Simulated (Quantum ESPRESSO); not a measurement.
# AlP (F-43m) in Quantum ESPRESSO: settings compared, part 2 of 2

Quantum ESPRESSO 7.5.

### 3 Phonons, PBE

Input file pw.in:

```
&CONTROL
  calculation = 'scf'
  prefix = 'pwscf'
  outdir = './tmp'
  pseudo_dir = './pseudo'
  tprnfor = .true.
  tstress = .true.
  disk_io = 'low'
/
&SYSTEM
  ibrav = 0
  nat = 2
  ntyp = 2
  ecutwfc = 44
  nbnd = 9
  occupations = 'smearing'
  smearing = 'fd'
  degauss = 0.00367493
/
&ELECTRONS
  conv_thr = 4d-10
  electron_maxstep = 120
  mixing_beta = 0.5
/
ATOMIC_SPECIES
P     30.9738 P.upf
Al    26.9815 Al.upf
CELL_PARAMETERS angstrom
   0.0000000000    2.7255000000    2.7255000000
   2.7255000000    0.0000000000    2.7255000000
   2.7255000000    2.7255000000    0.0000000000
ATOMIC_POSITIONS crystal
P      0.7500000000    0.7500000000    0.7500000000
Al     0.0000000000    0.0000000000    0.0000000000
K_POINTS automatic
6 6 6 1 1 1
```

Input file relax.in:

```
&CONTROL
  calculation = 'vc-relax'
  prefix = 'pwscf'
  outdir = './tmp'
  pseudo_dir = './pseudo'
  tprnfor = .true.
  tstress = .true.
  disk_io = 'low'
  nstep = 40
  forc_conv_thr = 0.0001
  etot_conv_thr = 1d-06
/
&SYSTEM
  ibrav = 0
  nat = 2
  ntyp = 2
  ecutwfc = 44
  nbnd = 9
  occupations = 'smearing'
  smearing = 'fd'
  degauss = 0.00367493
/
&ELECTRONS
  conv_thr = 4d-10
  electron_maxstep = 120
  mixing_beta = 0.5
/
&IONS
  ion_dynamics = 'bfgs'
/
&CELL
  cell_dynamics = 'bfgs'
  press = 0
  press_conv_thr = 0.2
/
ATOMIC_SPECIES
P     30.9738 P.upf
Al    26.9815 Al.upf
CELL_PARAMETERS angstrom
   0.0000000000    2.7255000000    2.7255000000
   2.7255000000    0.0000000000    2.7255000000
   2.7255000000    2.7255000000    0.0000000000
ATOMIC_POSITIONS crystal
P      0.7500000000    0.7500000000    0.7500000000
Al     0.0000000000    0.0000000000    0.0000000000
K_POINTS automatic
6 6 6 1 1 1
```

Input file scf2.in:

```
&CONTROL
  calculation = 'scf'
  prefix = 'pwscf'
  outdir = './tmp'
  pseudo_dir = './pseudo'
  tprnfor = .true.
  tstress = .true.
  disk_io = 'low'
/
&SYSTEM
  ibrav = 0
  nat = 2
  ntyp = 2
  ecutwfc = 44
  nbnd = 9
  occupations = 'fixed'
/
&ELECTRONS
  conv_thr = 1d-13
  electron_maxstep = 120
  mixing_beta = 0.5
  startingpot = 'file'
  startingwfc = 'file'
/
ATOMIC_SPECIES
P     30.9738 P.upf
Al    26.9815 Al.upf
CELL_PARAMETERS angstrom
   0.0000000000    2.7531890772    2.7531890772
   2.7531890772    0.0000000000    2.7531890772
   2.7531890772    2.7531890772    0.0000000000
ATOMIC_POSITIONS crystal
P      0.7500000000    0.7500000000    0.7500000000
Al     0.0000000000    0.0000000000    0.0000000000
K_POINTS automatic
6 6 6 1 1 1
```

Input file ph.in:

```
phonons of AlP
&INPUTPH
  prefix = 'pwscf'
  outdir = './tmp'
  tr2_ph = 1d-16
  fildyn = 'dyn'
  niter_ph = 60
  alpha_mix(1) = 0.7
  epsil = .true.
/
0.0000000000 0.0000000000 0.0000000000
```

Input file dynmat.in:

```
&INPUT
  fildyn = 'dyn'
  asr = 'crystal'
  lperm = .true.
  filout = 'dynmat.disp'
  fileig = 'dynmat.eig'
/
```

Input file dynmat_lo.in:

```
&INPUT
  fildyn = 'dyn'
  asr = 'crystal'
  filout = 'dynmat_lo.disp'
  fileig = 'dynmat_lo.eig'
  q(1) = 0
  q(2) = 0
  q(3) = 1
/
```

Potentials or basis: PseudoDojo 0.5 SR PBE stringent.

Run with:

```sh
OMP_NUM_THREADS=1 pw.x -in pw.in > pw.out
OMP_NUM_THREADS=1 pw.x -in relax.in > relax.out
OMP_NUM_THREADS=1 pw.x -in scf2.in > scf2.out
OMP_NUM_THREADS=1 ph.x -in ph.in > ph.out
OMP_NUM_THREADS=1 dynmat.x -in dynmat.in > dynmat.out
OMP_NUM_THREADS=1 dynmat.x -in dynmat_lo.in > dynmat_lo.out
```

pw.out:

```text
This program is part of the open-source Quantum ESPRESSO suite
     for quantum simulation of materials; please cite
[... 9 lines left out ...]
     --------------------
     sticks:   dense  smooth     PW     G-vecs:    dense   smooth      PW
     Sum         649     649    199                10849    10849    1917

     Using Slab Decomposition

     bravais-lattice index     =            0
     lattice parameter (alat)  =       7.2838  a.u.
     unit-cell volume          =     273.2531 (a.u.)^3
     number of atoms/cell      =            2
     number of atomic types    =            2
     number of electrons       =         8.00
     number of Kohn-Sham states=            9
     kinetic-energy cutoff     =      44.0000  Ry
     charge density cutoff     =     176.0000  Ry
     scf convergence threshold =      4.0E-10
     mixing beta               =       0.5000
     number of iterations used =            8  plain     mixing
     Exchange-correlation= PBE
                           (   1   4   3   4   0   0   0)

     celldm(1)=   7.283834  celldm(2)=   0.000000  celldm(3)=   0.000000
     celldm(4)=   0.000000  celldm(5)=   0.000000  celldm(6)=   0.000000

     crystal axes: (cart. coord. in units of alat)
               a(1) = (   0.000000   0.707107   0.707107 )
               a(2) = (   0.707107   0.000000   0.707107 )
               a(3) = (   0.707107   0.707107   0.000000 )

     reciprocal axes: (cart. coord. in units 2 pi/alat)
               b(1) = ( -0.707107  0.707107  0.707107 )
               b(2) = (  0.707107 -0.707107  0.707107 )
               b(3) = (  0.707107  0.707107 -0.707107 )

     PseudoPot. # 1 for P  read from file:
     P.upf
     Pseudo is Norm-conserving + core correction, Zval =  5.0
     Generated using ONCVPSP code by D. R. Hamann
     Using radial grid of 1298 points,  6 beta functions with:
                l(1) =   0
                l(2) =   0
                l(3) =   1
                l(4) =   1
                l(5) =   2
                l(6) =   2

     PseudoPot. # 2 for Al read from file:
     Al.upf
     Pseudo is Norm-conserving + core correction, Zval =  3.0
     Generated using ONCVPSP code by D. R. Hamann
     Using radial grid of 1876 points,  6 beta functions with:
                l(1) =   0
                l(2) =   0
                l(3) =   1
                l(4) =   1
                l(5) =   2
                l(6) =   2

     atomic species   valence    mass     pseudopotential
     P                 5.00    30.97380     P ( 1.00)
     Al                3.00    26.98150     Al( 1.00)

     24 Sym. Ops. (no inversion) found

   Cartesian axes

     site n.     atom                  positions (alat units)
         1        P      tau(   1) = (   1.0606602   1.0606602   1.0606602  )
         2        Al     tau(   2) = (   0.0000000   0.0000000   0.0000000  )

     number of k points=    28  Fermi-Dirac smearing, width (Ry)=  0.0037
                       cart. coord. in units 2pi/alat
        k(    1) = (   0.0589256   0.0589256   0.0589256), wk =   0.0185185
        k(    2) = (   0.1767767   0.1767767  -0.0589256), wk =   0.0555556
        k(    3) = (   0.2946278   0.2946278  -0.1767767), wk =   0.0555556
        k(    4) = (  -0.2946278  -0.2946278   0.4124790), wk =   0.0555556
        k(    5) = (  -0.1767767  -0.1767767   0.2946278), wk =   0.0555556
        k(    6) = (  -0.0589256  -0.0589256   0.1767767), wk =   0.0555556
[... 20 lines left out ...]
        k(   27) = (   0.2946278   0.2946278   0.2946278), wk =   0.0185185
        k(   28) = (  -0.2946278  -0.2946278   0.8838835), wk =   0.0555556

     Dense  grid:    10849 G-vectors     FFT dimensions: (  32,  32,  32)

     Initial potential from superposition of free atoms

     starting charge       7.9974, renormalised to       8.0000
     Starting wfcs are    8 randomized atomic wfcs +    1 random wfcs

     Self-consistent Calculation

     iteration #  1     ecut=    44.00 Ry     beta= 0.50
     Davidson diagonalization with overlap
     ethr =  1.00E-02,  avg # of iterations =  6.8

     total energy              =     -18.56300074 Ry
     estimated scf accuracy    <       0.09383331 Ry
[... 19 lines left out ...]
     total energy              =     -18.57686595 Ry
     estimated scf accuracy    <       0.00001112 Ry

     iteration #  5     ecut=    44.00 Ry     beta= 0.50
     Davidson diagonalization with overlap
     c_bands:  1 eigenvalues not converged
     ethr =  1.39E-07,  avg # of iterations =  4.5

     total energy              =     -18.57687575 Ry
     estimated scf accuracy    <       0.00000197 Ry

     iteration #  6     ecut=    44.00 Ry     beta= 0.50
     Davidson diagonalization with overlap
     ethr =  2.46E-08,  avg # of iterations =  2.0
[... 11 lines left out ...]
     iteration #  8     ecut=    44.00 Ry     beta= 0.50
     Davidson diagonalization with overlap
     ethr =  3.12E-10,  avg # of iterations =  1.4

     End of self-consistent calculation

          k = 0.0589 0.0589 0.0589 (  1363 PWs)   bands (ev):

    -6.3811   4.4462   5.0078   5.0078   8.7457   9.7830   9.7830   9.7973
    13.6272
[... 73 lines left out ...]
    -4.1693  -0.1098   2.7012   3.0310   6.9058   7.9036  15.1731  15.2002
    16.5437

          k =-0.5303 0.1768-0.0589 (  1342 PWs)   bands (ev):

    -4.5463   0.4217   2.5042   3.1829   7.9515   9.2541  11.9724  13.7441
    15.6057

          k =-0.4125 0.0589 0.0589 (  1342 PWs)   bands (ev):
[... 51 lines left out ...]
    -4.5955  -0.2046   2.8828   4.0216   8.5483  10.1337  10.8200  13.4037
    15.0146

     the Fermi energy is     5.9458 ev

!    total energy              =     -18.57687612 Ry
     estimated scf accuracy    <          2.2E-10 Ry
     smearing contrib. (-TS)   =      -0.00000000 Ry
     internal energy E=F+TS    =     -18.57687612 Ry

     The total energy is F=E-TS. E is the sum of the following terms:
     one-electron contribution =       3.36111788 Ry
     hartree contribution      =       1.83737386 Ry
     xc contribution           =      -6.30665731 Ry
     ewald contribution        =     -17.46871055 Ry

     convergence has been achieved in   8 iterations

     Forces acting on atoms (cartesian axes, Ry/au):

     atom    1 type  1   force =    -0.00000000    0.00000000   -0.00000000
     atom    2 type  2   force =     0.00000000    0.00000000    0.00000000

     Total force =     0.000000     Total SCF correction =     0.000000

     Computing stress (Cartesian axis) and pressure

          total   stress  (Ry/bohr**3)                   (kbar)     P=       26.64
   0.00018110  -0.00000000  -0.00000000           26.64       -0.00       -0.00
  -0.00000000   0.00018110  -0.00000000           -0.00       26.64       -0.00
  -0.00000000  -0.00000000   0.00018110           -0.00       -0.00       26.64

=------------------------------------------------------------------------------=
   JOB DONE.
=------------------------------------------------------------------------------=
```

relax.out:

```text
This program is part of the open-source Quantum ESPRESSO suite
     for quantum simulation of materials; please cite
[... 9 lines left out ...]
     --------------------
     sticks:   dense  smooth     PW     G-vecs:    dense   smooth      PW
     Sum         649     649    199                10849    10849    1917
[... 1693 lines left out ...]
   0.00000015  -0.00000000   0.00000000            0.02       -0.00        0.00
  -0.00000000   0.00000015  -0.00000000           -0.00        0.02       -0.00
  -0.00000000  -0.00000000   0.00000015           -0.00       -0.00        0.02

=------------------------------------------------------------------------------=
   JOB DONE.
=------------------------------------------------------------------------------=
```

scf2.out:

```text
This program is part of the open-source Quantum ESPRESSO suite
     for quantum simulation of materials; please cite
[... 9 lines left out ...]
     --------------------
     sticks:   dense  smooth     PW     G-vecs:    dense   smooth      PW
     Sum         649     649    211                11017    11017    1989
[... 288 lines left out ...]
   0.00000015   0.00000000   0.00000000            0.02        0.00        0.00
   0.00000000   0.00000015   0.00000000            0.00        0.02        0.00
   0.00000000   0.00000000   0.00000015            0.00        0.00        0.02

=------------------------------------------------------------------------------=
   JOB DONE.
=------------------------------------------------------------------------------=
```

Hardware: 1 thread of Arm Neoverse V1, shared host.

What came out:

```
Free energy                                             : -252.7614 eV
Relaxed volume                                          : 20.87 Å³/atom
Relaxed cell                                            : a = 3.894 Å, b = 3.894 Å, c = 3.894 Å, α = 60.00°, β = 60.00°, γ = 60.00°
Space group after relaxing (to 0.05 Å)                  : F-43m (No. 216)
Pressure after relaxing                                 : 0.0 GPa
Electronic dielectric tensor (diagonal)                 : 8.13
Born charges (mean of the diagonal)                     : P -2.23; Al +2.23 e
Highest phonon frequency at Γ, LO-TO splitting left out : 428 cm⁻¹
Static dielectric tensor (diagonal)                     : 10.33
```

Step by step:
```tsv
step	energy change (eV)	largest force (eV/Å)	pressure (GPa)	volume (Å³)
1	0.0000	0.0000	2.66	40.49
2	-0.0070	0.0000	1.43	41.04
3	-0.0101	0.0000	0.16	41.66
4	-0.0101	0.0000	0.00	41.74
5	-0.0101	0.0000	0.00	41.74
```

Final structure:
```
P Al
1.0
     0.00000    2.75319    2.75319
     2.75319    0.00000    2.75319
     2.75319    2.75319    0.00000
P Al
1 1
Direct
  0.75000 0.75000 0.75000
  0.00000 0.00000 0.00000
```

Phonon frequencies in cm⁻¹ (negative: imaginary):
```csv
q point,frequencies
"(0.000, 0.000, 0.000)",3 3 3 428 428 428
```

Electronic dielectric tensor:
```
8.13 0.00 0.00
0.00 8.13 0.00
0.00 0.00 8.13
```

Born effective charge tensors (e):
atom 1, P
```
-2.23  0.00  0.00
 0.00 -2.23  0.00
 0.00  0.00 -2.23
```
atom 2, Al
```
2.23 0.00 0.00
0.00 2.23 0.00
0.00 0.00 2.23
```

Optical modes at Γ, degenerate ones joined, polar ones without the macroscopic field:
| cm⁻¹ | components | symmetry | active in | IR intensity, summed ((D/Å)²/amu) |
| --- | --- | --- | --- | --- |
| 428 | 3 | T2 | IR and Raman | 23.78 |

Zone-centre frequencies without and with the macroscopic field along z (cm⁻¹):
|  | optical modes in rising order |
| --- | --- |
| without | 428 428 428 |
| with the field | 428 428 483 |

Static dielectric tensor, electrons and zone-centre modes:
```
10.33  0.00  0.00
 0.00 10.33  0.00
 0.00  0.00 10.33
```

### 4 Against experiment

Step 2. Against the measured high-frequency dielectric constant of AlP, 7.56 (a printed reference work, textbook), the calculated 8.31 is off by +9.9 %.

Step 3. Measured high-frequency dielectric constant of AlP: 7.56 (a printed reference work, textbook). This calculation gives 8.13 (+7.5 %).
